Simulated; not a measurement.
# Hf6F: reference runs

Aim: a first look at Hf6F with PBE, on the cell as given.

Everything below comes from runs of the program. Logs are shortened: lines on timing, memory, paths and dates and some standing lists are left out, and cuts for length are marked.

## 1. The cell of the first run

The cell holds a slab with vacuum, 14 atoms: a = 6.253 Å, b = 6.253 Å, c = 23.105 Å, α = 90.00°, β = 90.00°, γ = 109.47°.

## 2. Single point, PBE

Input file input.yaml:

```yaml
crystal:
  lattice:
    - [6.2527034153, 0.0, 0.0]
    - [-2.0842344718, 5.8951053143, 0.0]
    - [0.0, 0.0, 23.1053109602]
  atoms:
    - { symbol: Hf, position: [0.25, 0.25, 0.3462407415] }
    - { symbol: Hf, position: [0.25, 0.75, 0.3462407415] }
    - { symbol: Hf, position: [0.75, 0.25, 0.3462407415] }
    - { symbol: Hf, position: [0.75, 0.75, 0.3462407415] }
    - { symbol: Hf, position: [0.5, 0.5, 0.4567199073] }
    - { symbol: Hf, position: [0.5, 0.0, 0.4567199073] }
    - { symbol: Hf, position: [0.0, 0.5, 0.4567199073] }
    - { symbol: Hf, position: [0.0, 0.0, 0.4567199073] }
    - { symbol: Hf, position: [0.75, 0.75, 0.5671990731] }
    - { symbol: Hf, position: [0.75, 0.25, 0.5671990731] }
    - { symbol: Hf, position: [0.25, 0.75, 0.5671990731] }
    - { symbol: Hf, position: [0.25, 0.25, 0.5671990731] }
    - { symbol: F, position: [0.439744599, 0.1746369183, 0.6892489345] }
    - { symbol: F, position: [0.25, 0.25, 0.6892489345] }
hamiltonian:
  xc: pbe
  pseudopotentials: { kind: paw }
kpoints:
  mp_grid: { grid: [5, 5, 1] }
scf:
  occupations: { method: fermi_dirac, width: 0.05 }
output:
  forces: true
  eigenvalues: true
efield:
  axis: 3
  dipole_correction: true
  ramp_width: 0.04
```

Potentials or basis: built-in PAW.

Run with:

```sh
$ dft run input.yaml --threads 4 --pin off --max-ram 11264MiB --backend cpu --events-out ev --progress --plain --runs-dir out
```

Standard output:

```text
Warning: RAYON_NUM_THREADS=4 ignored (pool sized by the plan → 4); use --threads N
Engine: dft, aarch64-unknown-linux-gnu
Pseudopotentials: kind: paw
[... 83 lines left out ...]
  k-point 1: bands = ["-58.8301", "-58.7943", "-58.7866", "-58.7622", "-58.7458", "-58.7239", "-58.7185", "-58.7019", "-58.2358", "-58.2147", "-58.2093", "-58.1925", "-27.6747", "-27.6411", "-27.6183", "-27.6140", "-27.5964", "-27.5933", "-27.5646", "-27.5510", "-27.5451", "-27.5010", "-27.5003", "-27.4606", "-27.4508", "-27.4403", "-27.4005", "-27.3968", "-27.2529", "-27.2078", "-27.1873", "-27.1733", "-27.1585", "-27.1554", "-27.1127", "-27.1025", "-27.0773", "-27.0577", "-27.0468", "-26.8946", "-26.8181", "-26.7986", "-26.7924", "-26.7640", "-26.6905", "-26.6818", "-26.6431", "-26.6232", "-24.5302", "-18.4850", "-8.8397", "-8.8365", "-8.8314", "-8.8199", "-8.8143", "-8.8101", "-8.8061", "-8.8050", "-8.7992", "-8.7983", "-8.7938", "-8.7910", "-8.7884", "-8.7868", "-8.7796", "-8.7766", "-8.7754", "-8.7686", "-8.7681", "-8.7670", "-8.7517", "-8.7501", "-8.7480", "-8.7475", "-8.7442", "-8.7421", "-8.7392", "-8.7369", "-8.7358", "-8.7339", "-8.7325", "-8.7323", "-8.7302", "-8.7262", "-8.7231", "-8.7213", "-8.7183", "-8.7172", "-8.7154", "-8.7108", "-8.7102", "-8.7096", "-8.7057", "-8.7055", "-8.7037", "-8.7032", "-8.7003", "-8.6973", "-8.6964", "-8.6942", "-8.6918", "-8.6892", "-8.6722", "-8.6717", "-8.6654", "-8.6581", "-8.2346", "-8.2306", "-8.2250", "-8.2209", "-8.2156", "-8.2144", "-8.2140", "-8.2117", "-8.2084", "-8.2073", "-8.2058", "-8.2015", "-8.1855", "-8.1854", "-8.1839", "-8.1837", "-8.1814", "-8.1805", "-8.1804", "-8.1802", "-8.1799", "-8.1783", "-8.1774", "-8.1771", "-8.1754", "-8.1753", "-8.1738", "-8.1728", "-6.0250", "-3.9782", "-3.6822", "-2.6450", "-1.3361", "-0.5073", "-0.2759", "-0.0033", "0.0383", "0.5099", "0.6599", "0.7986", "0.8376", "1.3054", "1.4011", "1.4620", "1.4802", "1.6952", "2.5616", "2.7370", "2.8392", "3.0250", "3.0451", "3.0499", "3.0714", "3.0865", "3.3249", "3.3999", "3.4239", "3.4424", "3.5243", "3.5466", "3.6432", "3.7135", "3.7740", "3.8995", "3.9593", "4.0689", "4.3554", "4.4436", "4.6564", "4.7129", "4.8534", "5.3927", "5.4223", "5.5971", "6.0756", "6.2054", "6.4582", "6.5808", "6.6307", "6.7387", "6.8938", "6.9307", "6.9666", "7.0563", "7.0969", "7.1456", "7.2522", "7.3026", "7.3271", "7.3777"]
  k-point 2: bands = ["-58.8274", "-58.7964", "-58.7843", "-58.7651", "-58.7393", "-58.7305", "-58.7136", "-58.7068", "-58.2292", "-58.2211", "-58.2042", "-58.1978", "-27.6493", "-27.6054", "-27.5937", "-27.5722", "-27.5689", "-27.5626", "-27.5286", "-27.5123", "-27.5052", "-27.4910", "-27.4640", "-27.4368", "-27.4338", "-27.4299", "-27.4000", "-27.3597", "-27.3548", "-27.3048", "-27.2926", "-27.2590", "-27.1723", "-27.1293", "-27.1037", "-27.1031", "-27.0874", "-27.0768", "-26.9419", "-26.8599", "-26.8083", "-26.8022", "-26.8010", "-26.7852", "-26.7743", "-26.7735", "-26.6405", "-26.6355", "-24.5302", "-18.4850", "-8.8387", "-8.8360", "-8.8283", "-8.8169", "-8.8130", "-8.8103", "-8.8073", "-8.8033", "-8.8003", "-8.7981", "-8.7920", "-8.7910", "-8.7870", "-8.7835", "-8.7792", "-8.7789", "-8.7751", "-8.7694", "-8.7692", "-8.7687", "-8.7523", "-8.7504", "-8.7497", "-8.7477", "-8.7414", "-8.7409", "-8.7371", "-8.7367", "-8.7350", "-8.7336", "-8.7333", "-8.7284", "-8.7264", "-8.7257", "-8.7243", "-8.7191", "-8.7179", "-8.7139", "-8.7128", "-8.7126", "-8.7115", "-8.7114", "-8.7095", "-8.7081", "-8.7057", "-8.7040", "-8.7010", "-8.6997", "-8.6992", "-8.6967", "-8.6940", "-8.6918", "-8.6733", "-8.6728", "-8.6697", "-8.6666", "-8.2300", "-8.2266", "-8.2228", "-8.2157", "-8.2142", "-8.2129", "-8.2102", "-8.2075", "-8.2051", "-8.2030", "-8.2021", "-8.1995", "-8.1937", "-8.1917", "-8.1891", "-8.1881", "-8.1853", "-8.1845", "-8.1827", "-8.1813", "-8.1796", "-8.1792", "-8.1785", "-8.1784", "-8.1777", "-8.1768", "-8.1760", "-8.1751", "-6.0242", "-3.9702", "-3.6863", "-1.9507", "-0.9740", "-0.6934", "-0.4999", "-0.2667", "0.0726", "0.7101", "0.9991", "1.0524", "1.3298", "1.3678", "1.6334", "1.8832", "1.9819", "2.2718", "2.5293", "2.6962", "2.7458", "2.8614", "2.8899", "2.9706", "3.0296", "3.0856", "3.2302", "3.3067", "3.3471", "3.3718", "3.4193", "3.4546", "3.4931", "3.6040", "3.6386", "3.6604", "3.7742", "3.9318", "4.0330", "4.0683", "4.1756", "4.4844", "5.0960", "5.1454", "5.2216", "5.5058", "5.5589", "5.7277", "5.9522", "6.0838", "6.6210", "6.6518", "6.6845", "6.7630", "6.7693", "6.8008", "6.8702", "6.9615", "7.0232", "7.0565", "7.1803", "7.3402"]
  k-point 12: bands = ["-58.8266", "-58.7920", "-58.7883", "-58.7663", "-58.7384", "-58.7260", "-58.7171", "-58.7087", "-58.2280", "-58.2174", "-58.2069", "-58.2000", "-27.6135", "-27.5972", "-27.5655", "-27.5562", "-27.5454", "-27.5394", "-27.5240", "-27.5206", "-27.5104", "-27.4846", "-27.4598", "-27.4462", "-27.4329", "-27.4228", "-27.3951", "-27.3456", "-27.3364", "-27.3114", "-27.2748", "-27.2644", "-27.2183", "-27.1700", "-27.1583", "-27.1272", "-27.0693", "-27.0446", "-26.9480", "-26.8415", "-26.8076", "-26.7997", "-26.7910", "-26.7900", "-26.7880", "-26.7739", "-26.6938", "-26.6692", "-24.5301", "-18.4854", "-8.8377", "-8.8345", "-8.8289", "-8.8172", "-8.8107", "-8.8085", "-8.8055", "-8.8048", "-8.8019", "-8.7952", "-8.7944", "-8.7904", "-8.7868", "-8.7833", "-8.7795", "-8.7759", "-8.7754", "-8.7720", "-8.7704", "-8.7694", "-8.7530", "-8.7494", "-8.7478", "-8.7463", "-8.7414", "-8.7403", "-8.7393", "-8.7347", "-8.7341", "-8.7323", "-8.7322", "-8.7311", "-8.7281", "-8.7238", "-8.7222", "-8.7192", "-8.7176", "-8.7171", "-8.7150", "-8.7137", "-8.7111", "-8.7099", "-8.7095", "-8.7068", "-8.7055", "-8.7036", "-8.7028", "-8.6986", "-8.6969", "-8.6962", "-8.6951", "-8.6926", "-8.6783", "-8.6776", "-8.6719", "-8.6684", "-8.2270", "-8.2228", "-8.2216", "-8.2138", "-8.2119", "-8.2087", "-8.2078", "-8.2070", "-8.2068", "-8.2022", "-8.2017", "-8.1998", "-8.1935", "-8.1924", "-8.1919", "-8.1885", "-8.1881", "-8.1865", "-8.1848", "-8.1844", "-8.1833", "-8.1830", "-8.1808", "-8.1798", "-8.1770", "-8.1755", "-8.1755", "-8.1741", "-6.0170", "-3.9671", "-3.6824", "-2.0121", "-0.7559", "-0.4952", "-0.4215", "-0.2685", "0.2567", "0.5125", "0.6530", "1.1112", "1.2209", "1.4481", "1.6370", "1.7863", "2.0355", "2.1227", "2.5923", "2.7130", "2.8222", "2.9371", "2.9521", "3.1538", "3.2122", "3.2565", "3.2764", "3.3120", "3.4011", "3.4333", "3.5878", "3.6583", "3.7089", "3.7981", "3.8235", "3.8759", "3.9141", "3.9594", "4.0494", "4.1718", "4.3115", "4.7256", "5.1180", "5.1264", "5.2551", "5.3839", "5.5509", "5.7393", "5.7445", "5.7781", "5.8570", "6.0596", "6.1505", "6.3943", "6.6952", "6.8424", "6.8568", "6.8997", "6.9191", "7.1439", "7.4231", "7.5776"]
```

Wall time 68 s (4 threads of Arm Neoverse V2, shared host); peak memory 3.7 GiB.

What came out:

| Quantity | Value |
| --- | --- |
| Free energy | -190258.0004 eV |
| Largest force | 7.231 eV/Å |
| Band gap on the k mesh | none (metal or under the smearing width) |
| Work function of the upper face | 5.15 eV |
| Work function of the lower face | 4.21 eV |
| Dipole across the slab | -0.191 e·Å |

Forces in eV/Å, atoms in the order of the input:
```
Hf   0.002  0.001  0.700
Hf  -0.003 -0.001  0.639
Hf  -0.002 -0.001  0.648
Hf   0.001  0.001  0.674
Hf   0.002  0.044 -0.047
Hf  -0.011 -0.013  0.019
Hf   0.026 -0.011  0.005
Hf  -0.030 -0.024 -0.028
Hf   0.045  0.023 -0.797
Hf   0.056  0.011 -0.517
Hf  -0.017 -0.105 -0.670
Hf  -0.114  0.074  0.274
F    6.856 -2.289 -0.204
F   -6.812  2.290 -0.697
```
